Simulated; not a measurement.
**TlIn2GaTe4 (I222): the band gap by level of theory**

All numbers come from a PAW code. Calculated for a static, non-magnetic cell.

TlIn2GaTe4 (I222) from a database structure, relaxed with r2SCAN+rVV10. The symmetry is I222 (No. 23, orthorhombic); conventional cell a = 7.013 Å, b = 8.443 Å, c = 8.482 Å, 31.39 Å³ an atom. Tl is surrounded by 2 In at 3.51 Å and 8 Te at 3.53–3.63 Å; In is surrounded by 4 Te at 2.81 Å; In is surrounded by 2 Tl at 3.51 Å and 8 Te at 3.51–3.65 Å; Ga is surrounded by 4 Te at 2.66 Å; Te is surrounded by 1 Ga at 2.66 Å and 3 In at 2.81–3.65 Å and 2 Tl at 3.53–3.63 Å.

```xyz
8
Lattice="-3.5067 4.2213 4.2412 3.5067 -4.2213 4.2412 3.5067 4.2213 -4.2412" Properties=species:S:1:pos:R:3 pbc="T T T"
Tl    3.5067    0.0000    0.0000
In    0.0000    0.0000    4.2412
In    0.0000    0.0000    0.0000
Ga    0.0000    4.2213    0.0000
Te    1.6333    5.7070    1.4833
Te    1.6333    2.7355   -1.4833
Te    1.8733   -1.4857    5.7245
Te    1.8733    1.4857    2.7578
```

On this one geometry the levels give:
```csv
level,k mesh,gap (eV),kind,edges,least direct gap (eV),rough cost
PBE,6×6×6,0.07,indirect,X → W–S (0.50),0.17,4 core-minutes
r2SCAN,6×6×6,0.31,indirect,X → W–S (0.50),0.42,4 core-minutes
HSE06,4×4×4,0.53,indirect,X → W–S (0.50),0.55,40 core-minutes
```
All runs use a smearing of 0.02 eV.
Wave cutoffs: 420 eV, 500 eV (r2SCAN).
Points off the special ones are mesh points or PBE's searched band edges, reused at the other levels. Gaps under 0.1 eV (PBE) can't be told from a closed one: the bands may be in normal order or already inverted, which a gap's size doesn't show.
Costs come from shared machines and give only the order; PBE's includes the band path. The runs had 4 threads of Arm Neoverse V1, with other jobs on the host.

The HSE06 gap is indirect, 0.53 eV (X to W–S (0.50 of the way from W)), below the direct gap of 0.55 eV at X–F₂ (0.80 of the way from X). The lowest empty level at X–F₂ (0.80 of the way from X) lies only 17 meV higher, so the place of the conduction bottom isn't settled.

r2SCAN covers 53 % of the step from PBE to HSE06, while HSE06 needs about 10 times r2SCAN's rough cost (on a coarser mesh). Direct and least gap lie within 0.04 eV at some levels, so the kind of gap isn't settled.

Spin-orbit coupling is left out; in compounds of Pb, Bi, Tl or Hg it can lower a gap by up to about 1 eV, split its edges or invert the bands.
